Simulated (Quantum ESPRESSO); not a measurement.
Input of a Quantum ESPRESSO 7.5 run:

Contents of pw.in:

```
&CONTROL
  calculation = 'scf'
  prefix = 'pwscf'
  outdir = './tmp'
  pseudo_dir = './pseudo'
  tprnfor = .true.
  tstress = .true.
  disk_io = 'nowf'
/
&SYSTEM
  ibrav = 0
  nat = 3
  ntyp = 3
  ecutwfc = 56
  ecutrho = 448
  nbnd = 36
  occupations = 'smearing'
  smearing = 'fd'
  degauss = 0.00367493
  nspin = 2
  starting_magnetization(1) = 0
  starting_magnetization(2) = 0.0316
  starting_magnetization(3) = 0.0556
/
&ELECTRONS
  conv_thr = 6d-10
  electron_maxstep = 120
  mixing_beta = 0.3
/
ATOMIC_SPECIES
Au   196.9666 au_pbesol_v1.uspp.F.UPF
Cu    63.5460 cu_pbesol_v1.2.uspp.F.UPF
Ni    58.6934 ni_pbesol_v1.4.uspp.F.UPF
CELL_PARAMETERS angstrom
   2.7458229106    0.0000000000    0.0000000000
  -1.3729114553    2.3779523948    0.0000000000
   0.0000000000    0.0000000000    6.3409791168
ATOMIC_POSITIONS crystal
Au     0.3471110000    0.6788470000    0.9921450000
Cu     0.0014130000    0.0057930000    0.3545790000
Ni     0.6656160000    0.3140840000    0.6548080000
K_POINTS automatic
11 11 4 0 0 0
```

Potentials or basis: GBRV 1.5 PBEsol.

Command:

```console
$ OMP_NUM_THREADS=1 mpirun -n 2 pw.x -nk 2 -in pw.in > pw.out
```

Question: Predict the net moment.

Answer: 0.00 μB per cell.

Question: Estimate the largest force.

Answer: 0.437 eV/Å.

Question: Estimate the absolute moment.

Answer: 0.00 μB per cell.

Forces on the atoms (eV/Å):
```
Au  -0.013 -0.092  0.426
Cu   0.057 -0.066 -0.218
Ni  -0.044  0.158 -0.208
```

Spin-orbit coupling is left out, which matters for the levels of Au.

Timing: the PBEsol single point behind this (3 atoms in its input) took 8.7 min (wall time) on 2 MPI ranks of Arm Neoverse V2. The host was shared with other jobs, which can slow a run.
